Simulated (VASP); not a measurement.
# BaO2: band structure with MS2

BaO2:

```
Ba O
1.0
    -1.90080    1.90080    3.38930
     1.90080   -1.90080    3.38930
     1.90080    1.90080   -3.38930
Ba O
1 2
Direct
  0.00000 0.00000 0.00000
  0.60930 0.60930 0.00000
  0.39070 0.39070 0.00000
```

```json
{
 "Program": "VASP 6.6.1",
 "Task": "band structure",
 "Functional": "MS2",
 "Potentials or basis": "VASP PAW PBE potentials, release 64 (Ba_sv, O)",
 "Cutoff": "520 eV",
 "k mesh": "10 × 10 × 10",
 "Occupations": "fermi-dirac, width 0.05 eV",
 "Spin": "no spin polarisation",
 "Further INCAR settings": "ALGO = Normal; EDIFF = 1e-06; NBANDS = 18"
}
```

```
Pressure                : 3.7 GPa
Largest force           : 0.944 eV/Å
Band gap on the k mesh  : 2.47 eV, direct
Band gap along the path : 2.47 eV, direct
```

Forces on the atoms (eV/Å):
```
Ba   0.000  0.000  0.000
O    0.000  0.000  0.944
O    0.000  0.000 -0.944
```

Stress tensor (GPa, compression positive):
```
1.72 0.00 0.00
0.00 1.72 0.00
0.00 0.00 7.52
```

Levels at the corners of the path, in eV from the valence-band top:
| point | band 7 | band 8 | band 9 | band 10 | band 11 | band 12 | band 13 | band 14 | band 15 | band 16 |
| --- | --- | --- | --- | --- | --- | --- | --- | --- | --- | --- |
| Γ | -5.79 | -3.52 | -3.52 | -1.15 | -1.15 | 3.66 | 5.26 | 6.22 | 7.89 | 7.90 |
| X | -5.18 | -3.24 | -3.16 | -2.24 | -0.24 | 5.90 | 6.73 | 7.20 | 8.40 | 9.62 |
| X | -5.18 | -3.24 | -3.16 | -2.24 | -0.24 | 5.90 | 6.73 | 7.20 | 8.40 | 9.62 |
| Y | -5.10 | -4.03 | -3.33 | -1.52 | -0.18 | 5.68 | 6.45 | 7.15 | 8.01 | 8.48 |
| Y | -5.10 | -4.03 | -3.33 | -1.52 | -0.18 | 5.68 | 6.45 | 7.15 | 8.01 | 8.48 |
| S | -5.03 | -4.40 | -4.32 | -0.28 | -0.17 | 4.86 | 5.29 | 6.30 | 8.15 | 8.21 |
| S | -5.03 | -4.40 | -4.32 | -0.28 | -0.17 | 4.86 | 5.29 | 6.30 | 8.15 | 8.21 |
| Γ | -5.79 | -3.52 | -3.52 | -1.15 | -1.15 | 3.66 | 5.26 | 6.22 | 7.89 | 7.90 |
| Γ | -5.79 | -3.52 | -3.52 | -1.15 | -1.15 | 3.66 | 5.26 | 6.22 | 7.89 | 7.90 |
| Z | -4.78 | -3.51 | -3.51 | 0.00 | 0.00 | 2.47 | 5.27 | 6.53 | 8.63 | 9.09 |
| Z | -4.78 | -3.51 | -3.51 | 0.00 | 0.00 | 2.47 | 5.27 | 6.53 | 8.63 | 9.09 |
| S1 | -5.03 | -4.40 | -4.32 | -0.28 | -0.17 | 4.86 | 5.29 | 6.30 | 8.15 | 8.21 |
| S1 | -5.03 | -4.40 | -4.32 | -0.28 | -0.17 | 4.86 | 5.29 | 6.30 | 8.15 | 8.21 |
| N | -4.73 | -4.60 | -4.43 | -0.44 | -0.33 | 3.80 | 5.48 | 6.47 | 7.65 | 9.68 |
| N | -4.73 | -4.60 | -4.43 | -0.44 | -0.33 | 3.80 | 5.48 | 6.47 | 7.65 | 9.68 |
| P | -4.40 | -3.29 | -3.29 | -1.16 | -1.16 | 4.32 | 6.92 | 6.92 | 7.23 | 10.40 |
| P | -4.40 | -3.29 | -3.29 | -1.16 | -1.16 | 4.32 | 6.92 | 6.92 | 7.23 | 10.40 |
| Y1 | -5.10 | -4.03 | -3.33 | -1.52 | -0.18 | 5.68 | 6.45 | 7.15 | 8.01 | 8.48 |
| Y1 | -5.10 | -4.03 | -3.33 | -1.52 | -0.18 | 5.68 | 6.45 | 7.15 | 8.01 | 8.48 |
| Z | -4.78 | -3.51 | -3.51 | 0.00 | 0.00 | 2.47 | 5.27 | 6.53 | 8.63 | 9.09 |
| X | -5.18 | -3.24 | -3.16 | -2.24 | -0.24 | 5.90 | 6.73 | 7.20 | 8.40 | 9.62 |
| P | -4.40 | -3.29 | -3.29 | -1.16 | -1.16 | 4.32 | 6.92 | 6.92 | 7.23 | 10.40 |

It took 4 min on 1 thread of Intel(R) Xeon(R) 6975P-C (Granite Rapids), on a shared host, peak memory 0.28 GiB.

Caveat: the PAW data sets were made with another functional, which shifts forces and pressure a little; spin-orbit coupling is left out, which moves the levels of the heavy elements.
